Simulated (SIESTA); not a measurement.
The system is ZrTiN2.

```
Zr Ti N
1.0
     3.15874    0.00000    0.00000
     0.00000    3.15874    0.00000
     0.00000    0.00000    4.45966
Zr Ti N
1 1 2
Cartesian
  0.0000 0.0000 0.0000
  1.5794 1.5794 2.2298
  1.5794 1.5794 0.0000
  0.0000 0.0000 2.2298
```

The cell comes from a database or a generator and needn't be the stable form of this composition.

Base run:

| Quantity | Value |
| --- | --- |
| Program | SIESTA 5.4.2 |
| Functional | PBEsol |
| Potentials or basis | PseudoDojo 0.4 standard (PBEsol files) |
| Basis | DZP (energy shift 0.003 Ry; two zetas on semicore shells) |
| Grid cutoff | 800 Ry |
| Energy shift | 0.003 Ry |
| k mesh | 8 × 8 × 6 |
| Occupations | fermi-dirac, width 0.05 eV |
| Spin | no spin polarisation |

Its results: band gap on the k mesh none (metal or under the smearing width); pressure -6.4 GPa.

Problem. The run is repeated on the same cell with these changes: functional from PBEsol to LDA; potentials or basis from PseudoDojo 0.4 standard (PBEsol files) to PseudoDojo 0.4 standard (LDA files). What comes out?

Solution. Band gap on the k mesh none (metal or under the smearing width); pressure -11.6 GPa.

Caveats: the basis of atomic orbitals isn't converged, which shifts pressures, moduli and gaps.

Not every run made on this cell is shown here.

Wall times with 4 atoms in the input: PBEsol band structure, 2.7 min on one thread of Arm Neoverse V1; LDA band structure, 3.4 min on one thread of AMD EPYC 7R43 (Zen 3). Launch command of the longer: `siesta < ZrTiN2.fdf > ZrTiN2.out 2>&1`. Each time covers all that its run computed. The hosts were shared with other jobs.
